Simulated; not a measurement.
## VO, single point

System: VO, a measured crystal structure (space group Fm-3m, primitive cell doubled); the cell holds 4 atoms. The computed pressure is over 10 GPa in size, so the cell is far from the computed equilibrium volume (the chosen U may not suit it). Source: COD entry 1539247, which need not be the ambient phase.

Theory: DFT, PBE+U, PAW, plane waves, scalar-relativistic.

Input file:

```yaml
crystal:
  lattice:
    - [-2.0465, -4.093, -2.0465]
    - [-2.0465, 0.0, -2.0465]
    - [2.0465, 0.0, -2.0465]
  atoms:
    - { symbol: V, position: [0.0, 0.0, 0.0], spin: 2.0 }
    - { symbol: V, position: [0.5, 0.0, 0.5], spin: -2.0 }
    - { symbol: O, position: [0.0, 0.5, 0.5] }
    - { symbol: O, position: [0.5, 0.5, 0.0] }
  symmetry: { detect: false, time_reversal: true }
magnetization:
  spin_polarized: true
hamiltonian:
  xc: pbe
  pseudopotentials: { kind: paw }
  hubbard:
    sites:
      - { site: 0, l: d, u_eff: 2.4, starting_ns: [{ spin: up, occupation_matrix: s0up }, { spin: down, occupation_matrix: s0down }] }
      - { site: 1, l: d, u_eff: 2.4, starting_ns: [{ spin: up, occupation_matrix: s1up }, { spin: down, occupation_matrix: s1down }] }
    occupation_matrices:
      s0up:
        matrix:
          - [0.959188, 0.067328, 0.175305, 0.004638, -0.062118]
          - [0.067328, 0.850366, -0.212301, 0.003962, 0.278608]
          - [0.175305, -0.212301, 0.093551, -0.043088, -0.084487]
          - [0.004638, 0.003962, -0.043088, 0.995974, -0.04599]
          - [-0.062118, 0.278608, -0.084487, -0.04599, 0.10092]
      s0down:
        matrix:
          - [1.0e-06, 0.0, 0.0, 0.0, 0.0]
          - [0.0, 1.0e-06, 0.0, 0.0, 0.0]
          - [0.0, 0.0, 1.0e-06, 0.0, 0.0]
          - [0.0, 0.0, 0.0, 1.0e-06, 0.0]
          - [0.0, 0.0, 0.0, 0.0, 1.0e-06]
      s1down:
        matrix:
          - [0.08611, 0.094904, 0.016744, -0.049112, -0.258833]
          - [0.094904, 0.705197, -0.040178, 0.415142, -0.15789]
          - [0.016744, -0.040178, 0.994507, 0.056214, -0.020183]
          - [-0.049112, 0.415142, 0.056214, 0.407304, 0.251975]
          - [-0.258833, -0.15789, -0.020183, 0.251975, 0.806882]
      s1up:
        matrix:
          - [1.0e-06, 0.0, 0.0, 0.0, 0.0]
          - [0.0, 1.0e-06, 0.0, 0.0, 0.0]
          - [0.0, 0.0, 1.0e-06, 0.0, 0.0]
          - [0.0, 0.0, 0.0, 1.0e-06, 0.0]
          - [0.0, 0.0, 0.0, 0.0, 1.0e-06]
basis:
  ecutwfc: 420
kpoints:
  mp_grid: { grid: [6, 10, 8] }
scf:
  occupations: { method: fermi_dirac, width: 0.1 }
  lower_state_search: "off"
  max_iter: 200
output:
  forces: true
  stress: true
```

What the program printed (shortened):

```
V: projections on atomic orbitals take those of the free atom [Ne] 3s2 3p6 3d3 4s2, of charge +0.00 (hamiltonian.pseudopotentials.projection_atoms); the dataset's partial waves leave at most 5.8e-7 of an orbital's norm unspanned inside its sphere
O: projections on atomic orbitals take those of the free atom [He] 2s2 2p4, of charge +0.00 (hamiltonian.pseudopotentials.projection_atoms); the dataset's partial waves leave at most 1.9e-8 of an orbital's norm unspanned inside its sphere
Pseudopotentials: kind: paw
Pseudopotential: V, paw, valence charge 13, recommended cutoff 420 eV (normal), V.paw
Pseudopotential: O, paw, valence charge 6, recommended cutoff 420 eV (normal), O.paw
Functional definition: PBE
Crystal: 4 atoms, lattice volume = 34.284 Å³
Basis set: ecut = 420 eV, 673 PW (Γ), exchange–correlation on 72×40×40 points (8 copies of the dense FFT grid, shifted against one another)
Bands: 26, of which v1, the nominal top of the filled ones, is band 19 counted from 1 (18 counted from 0)
Symmetry: 1 space group operations
k-points: 244 of 480 (time reversal used)
Non-local potential: V, projectors of the file, l = 0: 3, l = 1: 2, l = 2: 3, l = 3: 1
Non-local potential: O, projectors of the file, l = 0: 2, l = 1: 2, l = 2: 1
Initial density: superposition of atomic densities (chi_scale 0.1, normalization cell, long waves kept (reshape's long-wave potential 0.00 eV rms))
Starting moments: Σ|m| = 4 μB on 2 of 4 sites
Initial wavefunctions: pseudopotential atomic-orbital guess
Functional: x = pbe(κ = 0.804, μ = 0.2195149727645171), c = pbe(β = 0.06672455060314922)
SCF iter   1: F=—  HF=-6954.877687 eV  |F-HF|=—  |Δ(HF+E_count)|=         —  Δρ=9.38e-2 (↑7.80e-2 ↓9.38e-2)  dr2=5.77e0  dr2_m=6.54e-1  M=-0.215 μB ∫|m|=4.865 μB  β_m=1.00  ethr=3.10e-3  ⟨swp⟩=3.9  Hψ=43402  notcnv=0
preconditioner: auto → Kerker (q_TF=auto, 2.775 Å⁻¹)  [metal: Δε(μ)=0.007 eV  Ē_g=10.107 eV  σ=0.100 eV  W_gap=0.02  n_scr=14 (ndim 8)  ℏωp=29.7 eV  f_vac=0.000  D(μ)=1.98/eV (n_scr^D=20)]
spin=Collinear: Kerker preconditioning applied to the charge; magnetization (m = ρ↑ − ρ↓) channel mixes plain (no charge-response kernel on spin).
SCF iter   2: F=—  HF=-6954.352740 eV  |F-HF|=—  |Δ(HF+E_count)|=   5.25e-1  Δρ=4.04e-2 (↑4.04e-2 ↓3.93e-2)  dr2=1.29e0  dr2_m=7.13e-2  M=-0.109 μB ∫|m|=5.142 μB  β_m=1.00  ethr=3.10e-3  ⟨swp⟩=2.7  Hψ=28588  notcnv=0
SCF iter   3: F=—  HF=-6955.055478 eV  |F-HF|=—  |Δ(HF+E_count)|=   7.03e-1  Δρ=1.96e-2 (↑1.96e-2 ↓1.86e-2)  dr2=2.05e-1  dr2_m=2.19e-2  M=-0.069 μB ∫|m|=5.156 μB  β_m=1.00  ethr=3.10e-3  ⟨swp⟩=2.2  Hψ=18872  notcnv=0  defer=6
SCF iter   4: F=—  HF=-6955.815643 eV  |F-HF|=—  |Δ(HF+E_count)|=   7.60e-1  Δρ=1.92e-2 (↑1.92e-2 ↓1.04e-2)  dr2=5.97e-2  dr2_m=2.44e-2  M=-0.040 μB ∫|m|=5.187 μB  β_m=1.00  ethr=5.40e-4  ⟨swp⟩=2.7  Hψ=24578  notcnv=0  defer=48
SCF iter   5: F=—  HF=-6956.466342 eV  |F-HF|=—  |Δ(HF+E_count)|=   6.51e-1  Δρ=1.71e-2 (↑1.71e-2 ↓6.21e-3)  dr2=2.95e-2  dr2_m=1.99e-2  M=-0.027 μB ∫|m|=5.231 μB  β_m=1.00  ethr=1.57e-4  ⟨swp⟩=2.1  Hψ=24865  notcnv=0  defer=49
SCF iter   6: F=—  HF=-6957.001121 eV  |F-HF|=—  |Δ(HF+E_count)|=   5.35e-1  Δρ=8.72e-3 (↑8.72e-3 ↓3.52e-3)  dr2=5.50e-3  dr2_m=8.71e-3  M=-0.019 μB ∫|m|=5.260 μB  β_m=1.00  ethr=7.77e-5  ⟨swp⟩=2.0  Hψ=27623  notcnv=0  defer=114
SCF iter   7: F=—  HF=-6957.384407 eV  |F-HF|=—  |Δ(HF+E_count)|=   3.83e-1  Δρ=5.14e-3 (↑5.14e-3 ↓2.87e-3)  dr2=3.88e-3  dr2_m=3.07e-3  M=-0.008 μB ∫|m|=5.284 μB  β_m=1.00  ethr=1.45e-5  ⟨swp⟩=2.1  Hψ=23019  notcnv=0  defer=115
SCF iter   8: F=—  HF=-6957.618835 eV  |F-HF|=—  |Δ(HF+E_count)|=   2.34e-1  Δρ=2.92e-3 (↑2.91e-3 ↓2.92e-3)  dr2=1.88e-3  dr2_m=1.20e-3  M=-0.003 μB ∫|m|=5.297 μB  β_m=1.00  ethr=1.02e-5  ⟨swp⟩=2.0  Hψ=24939  notcnv=0  defer=114
[... 4 iterations left out ...]
SCF iter  13: F=—  HF=-6957.956499 eV  |F-HF|=—  |Δ(HF+E_count)|=   4.34e-2  Δρ=2.17e-3 (↑1.60e-3 ↓2.17e-3)  dr2=8.58e-4  dr2_m=5.74e-4  M=0.000 μB ∫|m|=5.321 μB  β_m=0.82  ethr=1.13e-6  ⟨swp⟩=2.2  Hψ=22846  notcnv=0  defer=188
SCF iter  14: F=—  HF=-6957.959073 eV  |F-HF|=—  |Δ(HF+E_count)|=   2.57e-3  Δρ=5.79e-4 (↑5.00e-4 ↓5.79e-4)  dr2=1.50e-4  dr2_m=3.05e-5  M=0.000 μB ∫|m|=5.321 μB  β_m=0.84  ethr=1.13e-6  ⟨swp⟩=2.0  Hψ=23221  notcnv=0  defer=245
SCF iter  15: F=—  HF=-6957.959226 eV  |F-HF|=—  |Δ(HF+E_count)|=   1.53e-4  Δρ=2.32e-4 (↑2.32e-4 ↓2.31e-4)  dr2=2.72e-5  dr2_m=5.34e-6  M=-0.000 μB ∫|m|=5.321 μB  β_m=0.89  ethr=3.93e-7  ⟨swp⟩=2.0  Hψ=20862  notcnv=0  defer=245
SCF iter  16: F=—  HF=-6957.959250 eV  |F-HF|=—  |Δ(HF+E_count)|=   2.39e-5  Δρ=1.34e-4 (↑9.53e-5 ↓1.34e-4)  dr2=4.40e-6  dr2_m=1.77e-6  M=0.000 μB ∫|m|=5.321 μB  β_m=0.95  ethr=7.14e-8  ⟨swp⟩=2.0  Hψ=20108  notcnv=0  defer=353
SCF iter  17: F=—  HF=-6957.959260 eV  |F-HF|=—  |Δ(HF+E_count)|=   1.05e-5  Δρ=6.14e-5 (↑6.09e-5 ↓6.14e-5)  dr2=2.57e-6  dr2_m=1.87e-7  M=0.000 μB ∫|m|=5.321 μB  β_m=0.85  ethr=1.16e-8  ⟨swp⟩=2.0  Hψ=20862  notcnv=0  defer=354
SCF iter  18: F=—  HF=-6957.959261 eV  |F-HF|=—  |Δ(HF+E_count)|=   3.96e-7  Δρ=1.44e-5 (↑1.44e-5 ↓1.39e-5)  dr2=1.14e-7  dr2_m=2.13e-8  M=-0.000 μB ∫|m|=5.321 μB  β_m=0.93  ethr=6.75e-9  ⟨swp⟩=2.1  Hψ=18060  notcnv=0  defer=353
SCF iter  19: F=-6957.959261 eV  HF=-6957.959261 eV  |F-HF|=9.16e-9  |Δ(HF+E_count)|=   1.34e-7  Δρ=6.42e-6 (↑5.85e-6 ↓6.42e-6)  dr2=2.81e-8  dr2_m=1.74e-9  M=0.000 μB ∫|m|=5.321 μB  ethr=2.63e-10  ⟨swp⟩=3.6  Hψ=33924  notcnv=0
WARN: hamiltonian.hubbard: on 2 of 4 specified blocks the occupation matrix of this SCF's result fails the test of the specified filling. At site 0 ↑ (sites count from 0 in the list of atoms of the cell that this SCF solves) the least filled combination of the orbitals specified full has occupation 0.177, and the fullest combination of the orbitals specified empty has occupation 0.946; the filling counts as kept where the first is at least 0.75 and exceeds the second by more than 0.25. The same holds at site 1 ↓. [...]
SCF 1 converged in 19 iterations: F = -6957.959261 eV  dr2 = 2.81e-8
  greatest PAW one-centre occupation: 1.001 electrons in one spin orbital (limit 2), on the V atom at site 1 (counted from 0), in its partial waves of l = 1
SCF converged after 19 iterations
Magnetization: 0.0000 μB (19.0000 up, 19.0000 down)
Absolute magnetization: 5.3258 μB (∫|ρ↑−ρ↓|, with the PAW one-centre terms)
Spin contamination: 2.6367 ħ² per cell (⟨S²⟩ above its minimum at these occupations)
Per-site moments (μB) at R_I (Å): [(2.0256, 0.8441), (-2.0256, 0.8441), (0.0337, 0.8441), (-0.0337, 0.8441)]
Free energy (F): -6957.959261 eV
Harris-Foulkes:  -6957.959261 eV  (|F-HF|=9.16e-9)
Internal energy: -6957.956698 eV  (E = F + TS)
E sigma→0 (E₀):  -6957.957979 eV
Entropy (-TS):   -0.002563 eV (-0.641 meV/atom)
Fermi energy:    19.131429 eV
--- Per-component energies (eV) ---
  E_band       = -169.937467
  E_kinetic    = 1041.135251
  E_local      = -2083.587372  (includes V_loc(G=0)·N_el)
  E_nonlocal   = 20.367045
  E_hartree    = 931.663968
  E_xc         = -411.028478
  E_vxc        = -522.664729  (∫ρ·V_xc dr)
  E_hubbard    = 2.122464  (on-site DFT+U / exact-exchange correction)
  E_vhub       = -4.795681  (the Hubbard potential's part of the band-sum identity)
  E_paw        = -2553.896366  (= ΣΔE_a)
  E_vpaw       = -483.727048  (= ΣTr[D̂ρ^β])
  E_aug_tail   = 0.005447  (compensation charges beyond the density's cutoff)
  E_ewald      = -3904.738655
  E_smearing   = -0.002563  (= −TS)
  E_closure    = 0.000000  (closes the sum)
  Σ components = -6957.959261   (vs F -6957.959261, Δ=0.00e0)
--- Specified on-site occupations, and those of the state reported ---
  electrons in the specified blocks: 6.0000 specified, 7.5338 found
  site 0 (l=d) ↑: largest change of an orbital's occupation 0.9473; electrons 3.0000 specified, 3.2200 found; spectral distance 0.2555
  site 1 (l=d) ↓: largest change of an orbital's occupation 0.6554; electrons 3.0000 specified, 3.2200 found; spectral distance 0.2555
  site 0 (l=d) ↓: largest change of an orbital's occupation 0.1514; electrons 0.0000 specified, 0.5469 found; spectral distance 0.2568
  site 1 (l=d) ↑: largest change of an orbital's occupation 0.1514; electrons 0.0000 specified, 0.5469 found; spectral distance 0.2568
--- Forces (eV/Å), atoms counted from 1 ---
  atom   1  V      0.00000001     0.00000003    -0.00000002
  atom   2  V      0.00000003     0.00000000    -0.00000000
  atom   3  O      0.00000001     0.00000001    -0.00000001
  atom   4  O     -0.00000000     0.00000001    -0.00000001
  max |Σ_I F_I| component: 5.82e-8 eV/Å
--- Stress (GPa, compression-positive) ---
       56.492766      -0.000975      -0.002451
       -0.000944      47.737734      -0.000497
       -0.002438      -0.000453      56.492767
  P = ⅓ Tr σ = 53.5744 GPa (535.744 kbar)
```

Among 15 converged runs of this cell from various starts and settings, this end is the lowest found.

A static U favours moments and orbital order; the result depends on U and need not be the measured state. The mesh has less symmetry than the lattice, which lowers the symmetry of the run.

The run took 41 s on 2 threads of Arm Neoverse V2, on a shared host, peak memory 0.79 GiB.
